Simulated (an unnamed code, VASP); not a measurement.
**Two plane-wave programs on BeS**

```
Be S
1.0
    -0.00846    2.47973    2.46116
     2.48359   -0.02241    2.47510
     2.47149    2.48158   -0.01031
Be S
1 1
Direct
  0.00004 0.99238 0.99805
  0.74996 0.75762 0.75195
```

Change from the starting cell: all atoms moved at random, cell strained at random.

Alike in both runs: task single point; functional PBE; k mesh 8 × 8 × 8; occupations gaussian, width 0.02 eV; no spin polarisation.

|  | VASP | unnamed code |
| --- | --- | --- |
| version | VASP 6.6.1 | unnamed code |
| potentials or method | VASP PAW PBE potentials, release 64 (Be, S) | scalar-relativistic, plane waves, PAW |
| plane-wave cutoff (eV) | 520 | 420 |
| valence electrons in the cell | 8 | 8 |

```tsv
	VASP	unnamed code	unnamed code less VASP
gap on the k mesh at the Fermi level (eV)	3.09	3.09	-0.003
least direct gap on the mesh (eV)	5.10	5.09	-0.003
pressure (GPa)	-4.2	-4.2	-0.01
largest component of the traceless stress (GPa)	1.43	1.43	-0.005
rms of the force components (eV/Å)	0.276	0.277	+0.0002
```

Atom by atom the forces differ by 0.000 eV/Å (rms over components).

A k mesh can miss the band edges.
